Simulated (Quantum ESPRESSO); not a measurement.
**BiBrO in Quantum ESPRESSO: the effect of functional**

BiBrO:

```xyz
6
Lattice="3.9160 0.0000 0.0000 0.0000 3.9160 0.0000 0.0000 0.0000 8.0770" Properties=species:S:1:pos:R:3 pbc="T T T"
Bi    1.9580    0.0000    6.8331
Bi    0.0000    1.9580    1.2439
Br    1.9580    0.0000    2.8027
Br    0.0000    1.9580    5.2743
O     1.9580    1.9580    0.0000
O     0.0000    0.0000    0.0000
```

Alike in all runs:

```yaml
Program: Quantum ESPRESSO 7.5
Task: dielectric tensor
Cutoff: 1143 eV
Density_cutoff: 4572 eV
k_mesh: 4 × 4 × 2, shifted
Occupations: fermi-dirac, width 0.05 eV
Spin: no spin polarisation
```

```csv
functional,potentials or basis,pressure (GPa),largest force (eV/Å),dielectric constant (mean)
LDA,PseudoDojo 0.4.1 SR LDA standard,-2.3,0.18,6.84
PBEsol,PseudoDojo 0.4.1 SR PBEsol standard,0.4,0.23,6.78
WC,PseudoDojo 0.4.1 SR PBE standard,0.7,0.28,6.83
BLYP,PseudoDojo 0.4.1 SR PBE standard,?,?,?
AM05,PseudoDojo 0.4.1 SR PBE standard,1.2,0.21,6.75
```

Q: What does the run with functional BLYP give?

A: Pressure 8.7 GPa; largest force 0.73 eV/Å; dielectric constant 6.50 mean.

Caveats: the potentials were made for another functional, which shifts forces and pressure (some runs); the cell is more than 3 GPa from zero pressure, which shifts response properties (some runs).

Cost: 5 timed runs behind this (inputs of 6 atoms) took 15 to 18 min of wall time each (median 15 min), on one thread of Intel Xeon at 2.5 GHz (Skylake/Cascade Lake). The hosts were shared with other jobs.
